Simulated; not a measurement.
A run of the program:

Contents of input.yaml:

```yaml
crystal:
  lattice:
    - [0.0, 2.223, 2.223]
    - [2.223, 0.0, 2.223]
    - [2.223, 2.223, 0.0]
  atoms:
    - { symbol: Ta, position: [0.0, 0.0, 0.0] }
    - { symbol: C, position: [0.5, 0.5, 0.5] }
hamiltonian:
  xc: pbe0
  pseudopotentials: { kind: paw_fr }
magnetization:
  noncollinear: true
  spin_orbit: true
kpoints:
  mp_grid: { grid: [4, 4, 4] }
scf:
  occupations: { method: fermi_dirac, width: 0.05 }
output:
  forces: true
  stress: true
  eigenvalues: true
  write_density: true
  write_potential: true
  elf: true
  volumetric_format: npy
```

Potentials or basis: built-in PAW.

Launch:

```console
$ dft run input.yaml --threads 2 --pin off --max-ram 5632MiB --backend cpu --events-out ev --progress --plain --runs-dir out
```

Hardware: 2 threads of Arm Neoverse V2 (shared host).

Q: How long does it take, and how much memory?

A: It took 21 s on 2 threads of Arm Neoverse V2, with other jobs on the host, peak memory 0.58 GiB. Counts: scf iterations 29, plane waves 411, k points 8, bands 26.
